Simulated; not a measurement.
## Quadrupolar parameters in WO₃ under strain

The cell is a computed structure from the Materials Project (it need not be an observed phase), relaxed with PBE at fixed cell and then changed (x stretched by 2 %).

```
W O
1.0
     5.34131    0.00000    0.00000
     0.00000    5.23658    0.00000
     0.00000    0.00000    7.89916
W O
4 12
Direct
  0.00000 0.50000 0.21609
  0.00000 0.50000 0.71609
  0.50000 0.00000 0.28391
  0.50000 0.00000 0.78391
  0.29825 0.29825 0.75000
  0.79825 0.79825 0.25000
  0.29825 0.70175 0.25000
  0.20175 0.20175 0.25000
  0.79825 0.20175 0.75000
  0.70175 0.70175 0.75000
  0.20175 0.79825 0.75000
  0.70175 0.29825 0.25000
  0.00000 0.50000 0.99378
  0.50000 0.00000 0.50622
  0.00000 0.50000 0.49378
  0.50000 0.00000 0.00622
```

Sites (sets of like atoms) are named by element and the number of their first atom in this list.

Computed with an electronic-structure code: DFT, PBE, plane waves and PAW, scalar-relativistic, 420 eV cutoff, Γ-centred 4×4×3 k-points, Fermi–Dirac smearing 0.02 eV.

V_zz is the principal component of the electric field gradient with the largest magnitude, η = (V_xx − V_yy)/V_zz and C_Q = eQV_zz/h.

¹⁷O: I = 5/2, Q = -25.58 mb. Q values from Pyykkö, Mol. Phys. 116, 1328 (2018).

Q: Which values are expected at the nuclei?

A: 

| site | atoms (order as listed) | first shell | V_zz (10²¹ V/m²) | η | C_Q (MHz) |
| --- | --- | --- | --- | --- | --- |
| W | 1, 2, 3, 4 | 6 O at 1.76–2.19 Å | 12.52 | 0.66 | – |
| O5 | 5, 6, 7, 8, 9, 10, … | 2 W at 1.92–1.93 Å, angle 158° | 4.90 | 0.48 | -3.03 |
| O13 | 13, 14, 15, 16 | 2 W at 1.76–2.19 Å, angle 180° | 1.63 | 0.32 | -1.01 |

At O5 and O13 V_zz points along the line of its two bonds (within 12°) in each case. At W V_zz points along its shortest bond, to O (within 1°).

W has no stable isotope with a ground-state quadrupole moment in the table, so no C_Q is given.

Without spin–orbit coupling the gradients at and beside W can be off by some per cent, at some sites by more. The atoms aren't relaxed in the changed cell (largest force 0.3 eV/Å).

Run time: the run behind this (16 atoms in its input) needed 48 s of wall time on one thread of Arm Neoverse N1. The command was `dft run input.yaml --threads 1 --pin off --max-ram 3072MiB --backend cpu --events-out ev --progress --plain --runs-dir out`. The host was shared with other jobs. The program was a development build.
